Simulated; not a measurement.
LaSc3B4O12: do the settings matter for the field gradients?

Cell: an entry of the Crystallography Open Database (COD), its atoms then relaxed with PBE in this cell.

Space group R32:H (No. 155); a = 9.8190, c = 7.9870 Å, γ = 120.00°.

```
site  Wyckoff  site symmetry       x       y       z
  La       3a             32  0.0000  0.0000  0.0000
  Sc       9d             .2  0.1596  0.3333  0.3333
  B5       9e             .2  0.0000  0.5153  0.5000
  B8       3b             32  0.0000  0.0000  0.5000
  O9       9e             .2  0.0000  0.3739  0.5000
 O12       9e             .2  0.1416  0.1416  0.5000
 O15      18f              1  0.1378  0.6574  0.4866
```

One atom of each set is listed; the run and its k-mesh use a cell of 20 atoms with edges of 6.26, 6.26, 6.26 Å.

Reference run. All values are calculated (DFT, PBE, plane waves and PAW, scalar-relativistic, 420 eV cutoff, Γ-centred 3×3×3 k-points, Fermi–Dirac smearing 0.02 eV), not measured.

(1) The input is changed as follows: `scf.convergence.dr2_threshold`: not typed → 1e-06; `magnetization`: not typed → {spin_polarized: true}; `scf.mixing.algorithm`: not typed → anderson; `scf.mixing.beta`: not typed → 0.3; `scf.mixing.ndim`: not typed → 2. What happens to V_zz (10²¹ V/m²) and η?

## Answers

(1) 

```tsv
site	V_zz reference	η reference	V_zz changed	η changed
La	-16.93	0.00	-16.94	0.00
Sc	-3.86	0.69	-3.86	0.69
B5	2.45	0.06	2.45	0.06
B8	2.41	0.00	2.41	0.00
O9	5.79	0.76	5.79	0.76
O12	-5.53	0.84	-5.53	0.84
O15	6.06	0.91	6.06	0.91
```

No V_zz moves by more than 0.01. New warnings: force scf threshold loose, no starting moments, stability check not made.

On the reference run: At this cell the PBE pressure is 2.1 GPa (principal stresses up to 10 GPa in size), so it isn't the equilibrium cell of PBE. Without spin–orbit coupling (the program notes it for La) the gradients can shift by some per cent, and by up to a factor of two, as the program warns.

Of two timed runs behind this (inputs of 20 atoms), the shorter took 17 s of wall time and the longer 33 s, on 4 threads of Arm Neoverse N1. Launch command: `dft run input.yaml --threads 4 --pin off --max-ram 8192MiB --backend cpu --events-out ev --progress --plain --runs-dir out`. The hosts were shared, so the times are rough. The program was a development build.
